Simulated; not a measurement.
YSb (Fm-3m): electronic heat capacity and spin susceptibility from the density of states

The calculation used DFT PBEsol, scalar-relativistic, plane waves, PAW.

Plane waves to 420 eV, a k mesh through Γ of 12×12×12 on the computed 2-atom cell and Gaussian smearing (0.10 eV); no spin polarisation.

Relaxed cell: Fm-3m, a = 6.117 Å, b = 6.117 Å, c = 6.117 Å, α = 90.00°, β = 90.00°, γ = 90.00°, 2 atoms in the primitive cell. Whether it is the stable form of this composition wasn't checked.

The density of states at the Fermi level is 0.292 states/eV in the cell of 2 atoms (1 formula unit; both spins, tetrahedra on a 18×18×18 mesh).

Task: What Sommerfeld coefficient and Pauli susceptibility does this give?

Result: Per formula unit N(E_F) = 0.292 states/eV. γ = (π²/3) k_B² N(E_F) N_A = 2.357 mJ/(mol K²) per state/eV, so γ = 0.7 mJ/(mol K²), a mole of formula units. χ_P = μ_B² N(E_F) N_A = 3.23×10⁻⁵ emu/mol per state/eV gives 0.9×10⁻⁵ emu/mol. This is the bare band result: a measured γ of the same phase is as a rule larger by a factor 1 + λ from phonons and spin fluctuations, the spin part of χ is larger by the Stoner factor, and a measured χ also holds orbital and core terms. N(E_F) at one energy is sensitive to the mesh where the density of states has sharp peaks.

Spin-orbit coupling is left out, which matters for the bands of heavy elements.

Cost: 1 run of about 0.29 core-minutes, on Arm Neoverse V2 (shared hosts).